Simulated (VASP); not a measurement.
NbC (Niobocarbide): single point with PBE

The system is NbC (Niobocarbide).

```
Nb C
1.0
     0.00000    2.23455    2.23455
     2.23455    0.00000    2.23455
     2.23455    2.23455    0.00000
Nb C
1 1
Direct
  0.00000 0.00000 0.00000
  0.50000 0.50000 0.50000
```

* Program: VASP 6.6.1
* Task: single point
* Functional: PBE
* Potentials or basis: VASP PAW PBE potentials, release 64 (Nb_sv, C)
* Cutoff: 520 eV
* k mesh: 10 × 10 × 10
* Occupations: gaussian, width 0.02 eV
* Spin: no spin polarisation

- Pressure: 2.6 GPa
- Band gap on the k mesh: none (metal or under the smearing width)

Levels at points of the mesh, in eV from the Fermi level:
| k point | band 5 | band 6 | band 7 | band 8 | band 9 | band 10 | band 11 | band 12 |
| --- | --- | --- | --- | --- | --- | --- | --- | --- |
| (0.00, 0.00, 0.00) | -13.29 | -1.15 | -1.15 | -1.15 | -0.06 | -0.06 | -0.06 | 0.51 |
| (0.50, 0.00, 0.00) | -9.62 | -7.40 | -4.96 | -4.96 | 2.30 | 2.30 | 3.73 | 5.94 |
| (0.50, 0.50, 0.00) | -11.94 | -4.02 | -3.69 | -1.15 | -1.15 | 2.14 | 3.39 | 3.39 |

It took 14 s on 1 thread of Intel(R) Xeon(R) Platinum 8259CL CPU @ 2.50GHz (Skylake/Cascade Lake), on a shared host, peak memory 0.14 GiB.
